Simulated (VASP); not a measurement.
Write the native input for VASP 6.6.1 that does the following.

```yaml
Task: single point
Functional: PBE
Potentials_or_basis: VASP PAW PBE potentials, release 64 (Te_GW, Se_GW, Ti_sv_GW)
Cutoff: 500 eV
k_mesh: 4 × 4 × 2
Occupations: gaussian, width 0.02 eV
Spin: no spin polarisation
Further_INCAR_settings: ALGO = Normal; EDIFF = 1e-07; NBANDS = 19
```

The structure of TiTeSe lies in POSCAR:

```
TiTeSe
1.0
    3.6851279116      0.0000000000      0.0000000000
   -1.8425639558      3.1914143876      0.0000000000
    0.0000000000      0.0000000000      6.6347506049
Te Se Ti
1 1 1
Direct
    0.6666666667      0.3333333333      0.2516679400
    0.3333333333      0.6666666667      0.7696176800
    0.0000000000      0.0000000000      0.9787153900
```

The cell comes from a database or a generator and needn't be the stable form of this composition.

The input as run:

INCAR

```
SYSTEM = TiTeSe
PREC = Accurate
ENCUT = 500
EDIFF = 1E-7
ISMEAR = 0
SIGMA = 0.02
LREAL = .False.
LASPH = .True.
NELM = 60
ALGO = Normal
ISIF = 2
LWAVE = .False.
LCHARG = .False.
GGA = PE
NBANDS = 19
```

KPOINTS

```
regular mesh
0
Gamma
  4 4 2
  0 0 0
```

Potentials or basis: VASP PAW PBE potentials, release 64 (Te_GW, Se_GW, Ti_sv_GW).

The run is started by

```sh
$ cat potpaw_PBE.64/Te_GW/POTCAR potpaw_PBE.64/Se_GW/POTCAR potpaw_PBE.64/Ti_sv_GW/POTCAR > POTCAR
$ mpirun -np 1 vasp_std > vasp.out
```

It gave:

* Pressure: 0.2 GPa
* Largest force: 0.279 eV/Å
* Band gap on the k mesh: none (metal or under the smearing width)

Caveat: the k mesh is coarse (spacing up to 0.49 Å⁻¹), so the values aren't converged; this functional lacks dispersion, which binds the layers, so the pressure and a relaxed spacing across them are unreliable.

Wall time 33 s on 1 thread of Intel(R) Xeon(R) Platinum 8375C CPU @ 2.90GHz (Ice Lake) (shared host), peak memory 0.19 GiB.
